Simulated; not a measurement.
Al2Se3: reading a single point

```
Se Al
1.0
     0.00000    6.78092    0.00000
     5.88419   -3.39046    0.00000
     3.80963    0.00000   -6.31531
Se Al
6 4
Direct
  0.75000 0.33340 0.00000
  0.58340 0.33340 0.50000
  0.08330 0.00000 0.00000
  0.91670 0.00000 0.50000
  0.41660 0.66660 0.00000
  0.25000 0.66660 0.50000
  0.45830 0.08320 0.87500
  0.62490 0.08320 0.37500
  0.12500 0.41660 0.87500
  0.29160 0.41660 0.37500
```

The numbers come from plane-wave PAW DFT: PBE, no spin polarisation, 420 eV, 5×5×4 Γ-centred k points, fermi-dirac occupations (width 0.1 eV). Nothing was relaxed.

Question: Where is the largest force?

Answer: The largest is on Al9 (and as large on other atoms): 1.58 eV/Å, components (-1.07, 0.85, -0.79). It makes 121° with the line to a nearest neighbour, Se6 at 2.37 Å.

Question: Is there a gap, and of what kind?

Answer: The gap is 1.41 eV, indirect (the least direct gap found is 1.44 eV). A semilocal functional usually gives too small a gap.

Question: Which element gives electrons and which takes them?

Answer: Bader charges in e: Al +2.14, Se -1.47 to -1.33. In the mean Al gives up most and Se takes most.

Question: What does the stress say?

Answer: The pressure is 2.5 GPa (compression positive), so with the atoms held at these fractions the cell would first expand; the forces are large, so a full relaxation may end otherwise. The principal stresses 0.8, 2.1, 4.6 GPa differ, so its shape would change too.

Question: Is it stable against the elements?

Answer: -0.80 eV an atom against the elements' usual phases (free molecules for gases, crystals otherwise, with no correction for O₂ or N₂), so it is bound against them; other compounds may still compete. Relaxing would lower it.

Question: What is the character of the valence top and the conduction bottom?

Answer: Within 0.7 eV of the edges, the states project mainly on Se p (92 %) below the gap and on Al p (33 %), Al s (28 %) and Se p (16 %) above it.

Origin: a database entry at a rescaled volume. Caveats: atoms or cell far from equilibrium.

Timing: the run behind this (10 atoms in its input) needed 2.1 min on one thread (processor not recorded). The program was a development build.
